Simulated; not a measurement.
# CSO: the effect of functional

The system is CSO.

```xyz
3
Lattice="3.2940 1.9018 2.0235 -3.2940 1.9018 2.0235 0.0000 -3.8036 2.0235" Properties=species:S:1:pos:R:3 pbc="T T T"
S     0.0000    0.0000    3.2842
O     0.0000    0.0000    6.0189
C     0.0000    0.0000    4.8425
```

The cell comes from a database or a generator and needn't be the stable form of this composition.

Alike in all runs:

```yaml
Program: an electronic-structure code
Task: projected density of states
Potentials_or_basis: built-in PAW
k_mesh: 4 × 4 × 4
Occupations: fermi-dirac, width 0.05 eV
Spin: no spin polarisation
```

One run gave: gap on the mesh 5.39 eV; pressure -1.7 GPa; largest force 1.59 eV/Å. Which functional did it use?
A. PBE0
B. r2SCAN0
C. r2SCAN
D. HSE06
E. PBEsol

C.

```csv
functional,cutoff,gap on the mesh (eV),pressure (GPa),largest force (eV/Å)
LDA,420 eV (not typed: the program's choice for these potentials),4.86,-2.3,1.44
PBEsol,420 eV (not typed: the program's choice for these potentials),4.95,-0.6,1.05
r2SCAN,500 eV (not typed: the program's choice for these potentials),5.39,-1.7,1.59
HSE06,420 eV (not typed: the program's choice for these potentials),6.28,-2.0,2.31
PBE0,420 eV (not typed: the program's choice for these potentials),7.05,-2.0,2.33
r2SCAN0,500 eV (not typed: the program's choice for these potentials),7.31,-3.2,2.89
```

Caveats: the PAW data sets come from PBE, with cores solved anew for the run's functional, which leaves a small shift of forces and pressure; forces of over 1 eV/Å show positions far from the minimum, so gaps and moduli don't describe the material at rest; the density of states is complete only up to the lowest level of the last band computed; the thresholds are loose for stress (some runs).

A k mesh can miss the band edges.

Run times: 6 timed runs behind this (inputs of 3 atoms) took 2.3 to 27 s of wall time each (median 12 s), on 2 threads of Arm Neoverse V1. Launch command: `dft run input.yaml --threads 2 --pin off --max-ram 5632MiB --backend cpu --events-out ev --progress --plain --runs-dir out`. The hosts were shared with other jobs. The program was a development build.
